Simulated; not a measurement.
**LaMg across functionals**

```
La Mg
1.0
     3.96500    0.00000    0.00000
     0.00000    3.96500    0.00000
     0.00000    0.00000    3.96500
La Mg
1 1
Cartesian
  1.9825 1.9825 1.9825
  0.0000 0.0000 0.0000
```

Atom numbers follow the list: La1, Mg2.

Conventional cell: a = 3.965 Å, b = 3.965 Å, c = 3.965 Å, α = 90.00°, β = 90.00°, γ = 90.00°. La (atom 1) is surrounded by 8 Mg at 3.43 Å. Mg (atom 2) has 8 La at 3.43 Å as nearest neighbours.

The cell is COD entry 9008820, as deposited and not checked against the literature; nothing was relaxed.

No spin–orbit coupling, which matters for the heavy atoms here.

One fixed cell is solved with several functionals by PAW (frozen-core files), scalar-relativistically. A positive pressure means that the functional wants a larger cell.

The PAW files were made with PBE; their cores are remade for each functional.

The runs use a Γ-centred 10×10×10 k mesh, Fermi–Dirac smearing of 0.08 eV, cutoff 420 eV, no spin polarisation.

Cutoffs: PBE 420 eV, LDA 420 eV, PBEsol 420 eV, r²SCAN 500 eV.

```json
{"setting": "PBE", "P (GPa)": "?", "lowest level at Γ above −25 eV, from the valence-band top or, without a gap, the Fermi level (eV)": "-16.39"}
{"setting": "LDA", "P (GPa)": "-2.73", "lowest level at Γ above −25 eV, from the valence-band top or, without a gap, the Fermi level (eV)": "-16.36"}
{"setting": "PBEsol", "P (GPa)": "?", "lowest level at Γ above −25 eV, from the valence-band top or, without a gap, the Fermi level (eV)": "-16.34"}
{"setting": "r²SCAN", "P (GPa)": "0.40", "lowest level at Γ above −25 eV, from the valence-band top or, without a gap, the Fermi level (eV)": "-17.13"}
```

Q: Fill in "P (GPa)" for the row "PBE".

A: 0.07.

Q: Give the missing entry: row "PBEsol", column "P (GPa)".

A: -1.42.

Time and hardware: 4 timed runs behind this (inputs of 2 atoms) took 5.7 to 13 s of wall time each, on one thread of AMD EPYC 7B13 (Zen 3), where recorded. Launch command of the longest: `dft run input.yaml --threads 1 --pin off --max-ram 2048MiB --backend cpu --events-out ev --progress --plain --runs-dir out`. Some hosts were shared, and the program was a development build.
